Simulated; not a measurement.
## Li: one input, then a changed one

The structure is an experimental refinement, used without relaxation.

First run: DFT, PBE, all-electron LAPW, non-relativistic.

Command: `dft run input.yaml --threads 1 --pin off --max-ram 2048MiB --backend cpu --events-out ev --progress --plain --runs-dir out` The run took 1.3 s on 1 thread of Intel(R) Xeon(R) Platinum 8488C (Sapphire Rapids), with other jobs on the host, peak memory 0.24 GiB.

```yaml
crystal:
  lattice:
    - [-1.75, 1.75, 1.75]
    - [1.75, -1.75, 1.75]
    - [1.75, 1.75, -1.75]
  atoms:
    - { symbol: Li, position: [0.0, 0.0, 0.0] }
kpoints:
  mp_grid: { grid: [13, 13, 13] }
  band_path:
    path:
      - [0.0, 0.0, 0.0]
      - [0.5, -0.5, 0.5]
      - [0.0, 0.0, 0.5]
      - [0.0, 0.0, 0.0]
      - [0.25, 0.25, 0.25]
      - [0.5, -0.5, 0.5]
      - [0.25, 0.25, 0.25]
      - [0.0, 0.0, 0.5]
    npoints: 5
scf:
  occupations: { method: fermi_dirac, width: 0.05 }
hamiltonian:
  xc: pbe
  pseudopotentials:
    kind: all_electron
    lapw: { basis_error: 0.00025 }
    relativity: none
output:
  forces: true
  stress: true
  eigenvalues: true
```

Result: converged; pressure -0.73 GPa; 4 SCF iterations.

The input is then changed:

```diff
@@ -21,6 +21,7 @@
 scf:
   occupations: { method: fermi_dirac, width: 0.05 }
+  algorithm: density_mixing
 hamiltonian:
-  xc: pbe
+  xc: r2scan
   pseudopotentials:
     kind: all_electron
```

Task: Predict the outcome of the changed run.

Result: It converged; pressure -0.26 GPa; 5 SCF iterations.
